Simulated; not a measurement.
# Sb: the effect of functional

The system is Sb.

```
Sb
1.0
    -1.56596    1.56596    2.69374
     1.56596   -1.56596    2.69374
     1.56596    1.56596   -2.69374
Sb
1
Direct
  0.00000 0.00000 0.00000
```

This isn't the form of Sb at room conditions, which is rhombohedral.

The cell isn't the ideal one: volume scaled by 0.98.

Alike in all runs:

| Quantity | Value |
| --- | --- |
| Program | unnamed code |
| Task | single point |
| Potentials or basis | all-electron LAPW, scalar-relativistic |
| Cutoff | 189 eV (chosen from the basis error) |
| Basis error allowed | 0.001 eV/atom |
| k mesh | 12 × 12 × 12 |
| Occupations | fermi-dirac, width 0.05 eV |
| Spin | no spin polarisation |

Question: One run gave: pressure 2.6 GPa. Which functional did it use?
A. r2SCAN
B. LDA
C. PBEsol

Answer: A.

```tsv
functional	pressure (GPa)
LDA	-1.1
PBEsol	0.1
r2SCAN	2.6
```

Wall-clock times: PBEsol single point, 10 s; LDA single point, 10 s; r2SCAN single point, 14 s. They ran on one thread of Intel Xeon Platinum 8488C (Sapphire Rapids). This isn't a like-for-like benchmark. The hosts were shared with other jobs. The program was a development build.
